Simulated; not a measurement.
BiPO4 — ²⁰⁹Bi nuclear quadrupole resonance

Cell: an entry of the Crystallography Open Database (COD) whose atoms were relaxed with PBE, the cell held.

Space group P2_1/m (No. 11); a = 4.7100, b = 7.0600, c = 4.8800 Å, β = 96.30°.

| site | Wyckoff | site symmetry | x | y | z |
| --- | --- | --- | --- | --- | --- |
| Bi | 2e | m | 0.1570 | 0.7500 | 0.1366 |
| P | 2e | m | 0.3208 | 0.2500 | 0.3704 |
| O5 | 4f | 1 | 0.1813 | 0.4211 | 0.2064 |
| O9 | 2e | m | 0.2596 | 0.2500 | 0.6778 |
| O11 | 2e | m | 0.6491 | 0.2500 | 0.3782 |

One atom of each set is listed.

Method: Kohn–Sham DFT, PBE, plane waves and PAW, scalar-relativistic, 420 eV cutoff, Γ-centred 5×3×4 k-points, Fermi–Dirac smearing 0.02 eV.

²⁰⁹Bi: I = 9/2, Q = -516.0 mb (year-2017 value). Static lattice, zero field.

Problem. The simulated lines lie at 9.61, 10.9, 14.9, 20.4, 20.5 MHz. What are |C_Q|, η and |V_zz| at Bi?

Solution. For I = 9/2 and η = 0 the lines are |C_Q|/24 times 1, 2, 3 and 4; η shifts the lowest up most. At large η the states mix, and weaker lines appear at sums of the main ones; lines under 5 % of the strongest are left out. Here |C_Q| = 124 MHz, η = 0.46 and |V_zz| = 9.97 × 10²¹ V/m². The calculation gives V_zz negative; the lines don't show the sign. The site has 8 O at 2.25–2.80 Å.

At this cell the principal stresses reach 5 GPa in size with PBE, which can matter for small gradients. Spin–orbit coupling is left out, which by the program's warning shifts gradients at and beside heavy atoms such as Bi by some per cent, and by up to a factor of two. Newer work puts Q(²⁰⁹Bi) near −420 mb, which would lower these couplings by about a fifth.

Time and hardware: a run of the calculation behind this (12 atoms in its input) took 4.3 min (wall time) on one thread of Arm Neoverse V1. Command: `dft run input.yaml --threads 1 --pin off --max-ram 2560MiB --backend cpu --events-out ev --progress --plain --runs-dir out`. The host was shared with other jobs. The program was a development build.
